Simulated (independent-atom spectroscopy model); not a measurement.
Peak areas are calculated for a homogeneous solid (computed cross sections, dipole angular factors, TPP-2M paths, tabulated binding energies of the elements, no chemical shifts). The TPP-2M gap parameter is set to 0, which shortens the paths if the solid is an insulator. Listed are full shells bound by more than 14 eV, with kinetic energy above 150 eV and area above 1 % of the strongest (a doublet is listed only if both partners pass the cuts on binding and kinetic energy, and then whole if its stronger partner passes 1 %); Auger lines and the 2s levels of N, O and F are left out, and shallow levels are bands in real solids. Conditions: photon energy 1486.7 eV, 54.7° between source and analyser; density 2.668 g/cm³.

Q: Which composition gives this spectrum?

```csv
binding energy (eV),relative intensity
37.2,19.1
66.3,10.2
162.5,79.3
163.6,40.6
230.9,100.0
512.1,88.2
519.8,45.3
626.7,46.6
```

In this model the signal per atom, relative to the largest, is 1.00 for the peak at 512.1, 0.283 for the peak at 230.9.

A. VS₂
B. VS₄
C. V₅S₄
D. V₃S₅

A: B. Assignments: 37.2 V 3p, 66.3 V 3s, 162.5 S 2p3/2, 163.6 S 2p1/2, 230.9 S 2s, 512.1 V 2p3/2, 519.8 V 2p1/2, 626.7 V 2s. Intensity over signal per atom gives V 88.2/1.00 ≈ 88, S 100.0/0.283 ≈ 350, in the ratio 1 : 4.
